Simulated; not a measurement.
Runs of the program on BaP2Rh2. The structure is tetragonal, space group I4/mmm (No. 139). Conventional cell: a = 3.950 Å, b = 3.950 Å, c = 12.791 Å, α = 90.00°, β = 90.00°, γ = 90.00°. Ba (site symmetry 4/mmm) has 8 P at 3.40 Å and 8 Rh at 3.76 Å as nearest neighbours. Around Rh (site symmetry -4m2) lie 4 P at 2.35 Å. P (site symmetry 4mm) has 4 Rh at 2.35 Å as nearest neighbours. The cell is a database's computed one.

| task | level | spin | cell | k mesh | cutoff (eV) | smearing | points for each segment of the path | gap on the mesh (eV) | pressure (GPa) | relaxed volume (Å³/atom) | largest force (eV/Å) |
| --- | --- | --- | --- | --- | --- | --- | --- | --- | --- | --- | --- |
| single point | PBE | off | as given | 9 × 9 × 9 | 420 | gaussian 0.014 eV | - | none | 1.3 | - | 0.39 |
| relaxation of cell and atoms | PBE+D4 | off | relaxed | 9 × 9 × 9 | 420 | fermi-dirac 0.05 eV | - | - | 0.0 | (b) | - |
| relaxation of cell and atoms | PBEsol+D4 | off | relaxed | 9 × 9 × 9 | 420 | fermi-dirac 0.05 eV | - | - | 0.0 | 18.71 | - |
| relaxation of cell and atoms | PBE+D3(BJ) | off | relaxed | 9 × 9 × 9 | 420 | fermi-dirac 0.05 eV | - | - | 0.0 | 19.22 | - |
| band structure | r2SCAN | SOC, no magnetisation | as given | 7 × 7 × 7 | 500 | fermi-dirac 0.05 eV | 14 | none | (a) | - | 0.02 |
| single point | PBE | off | as given | 9 × 9 × 9 | 420 | gaussian 0.013 eV | - | none | 1.3 | - | 0.39 |
| relaxation of cell and atoms | PBEsol+D3(BJ) | off | relaxed | 9 × 9 × 9 | 420 | fermi-dirac 0.05 eV | - | - | 0.0 | 18.41 | - |

Alike in all rows: potentials or basis built-in PAW.

Task: Fill in the values left out.

Result: (a) -0.5; (b) 19.27.

Caveats: the plane-wave basis is chosen anew once the cell has moved, so the energies of steps on either side of that aren't comparable (some runs); the PAW data sets come from PBE, with cores solved anew for the run's functional, which leaves a small shift of forces and pressure (some runs).

A k mesh can miss the band edges, and rows without SOC leave out spin-orbit coupling on Ba, Rh.

A gap of «none» marks a metal or a gap under the smearing width.

Wall-clock times with 5 atoms in the input: PBE single point (2 runs), 4.6 s each; PBE+D4 cell relaxation, 21 s; PBE+D3(BJ) cell relaxation, 22 s; PBEsol+D4 cell relaxation, 25 s; PBEsol+D3(BJ) cell relaxation, 29 s; r2SCAN band structure with spin-orbit coupling, 2.8 min. They ran on 2 threads of Intel Xeon Platinum 8488C (Sapphire Rapids). Launch command: `dft run input.yaml --threads 2 --pin off --max-ram 5632MiB --backend cpu --events-out ev --progress --plain --runs-dir out`. This isn't a like-for-like benchmark. The hosts were shared, so the times are rough. The program was a development build.
